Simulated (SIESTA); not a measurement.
HgS:

```xyz
6
Lattice="4.1450 0.0000 0.0000 -2.0725 3.5897 0.0000 0.0000 0.0000 9.4960" Properties=species:S:1:pos:R:3 pbc="T T T"
Hg    0.5807    1.0058    0.0000
Hg   -1.4918    2.5838    3.1653
Hg    2.9836    0.0000    6.3307
S     1.0593    1.8347    4.7480
S    -1.0132    1.7550    7.9133
S     2.0265    0.0000    1.5827
```

Measurements of this composition are mostly on another form, of space group No. 152.

Base run:

| Property | Result |
| --- | --- |
| Program | SIESTA 5.4.2 |
| Functional | PBEsol |
| Potentials or basis | PseudoDojo 0.4 standard (PBEsol files) |
| Basis | DZP (energy shift 0.003 Ry; two zetas on semicore shells) |
| Grid cutoff | 800 Ry |
| Energy shift | 0.003 Ry |
| k mesh | 8 × 8 × 3 |
| Occupations | fermi-dirac, width 0.05 eV |
| Spin | no spin polarisation |

Its results: band gap on the k mesh 1.38 eV, indirect (least direct gap 1.40 eV); pressure 0.4 GPa; largest force 0.783 eV/Å.

Q: The run is repeated on the same cell with these changes: functional from PBEsol to LDA; potentials or basis from PseudoDojo 0.4 standard (PBEsol files) to PseudoDojo 0.4 standard (LDA files). What comes out?

A: Band gap on the k mesh 1.33 eV, indirect (least direct gap 1.34 eV); pressure -1.8 GPa; largest force 0.662 eV/Å.

Caveats: short orbitals over semicore shells can move pressures by several GPa; the valence orbitals were made in a potential fitted to the semicore shell under them, which widens gaps by tenths of an eV or more; spin-orbit coupling is left out, which moves the levels of the heavy elements; the basis of atomic orbitals isn't converged, which shifts pressures, moduli and gaps; an odd mesh through Γ misses points on the zone boundary, where band edges often lie (some runs).

Wall time of the runs with 6 atoms in the input: PBEsol single point, 34 s on one thread of AMD EPYC 9R45 (Zen 5); LDA band structure, 2 min on one thread of Intel Xeon at 2.5 GHz (Skylake/Cascade Lake). Launch command: `siesta HgS.fdf > HgS.out 2>&1`. This isn't a like-for-like benchmark. The hosts were shared with other jobs, which can slow a run.
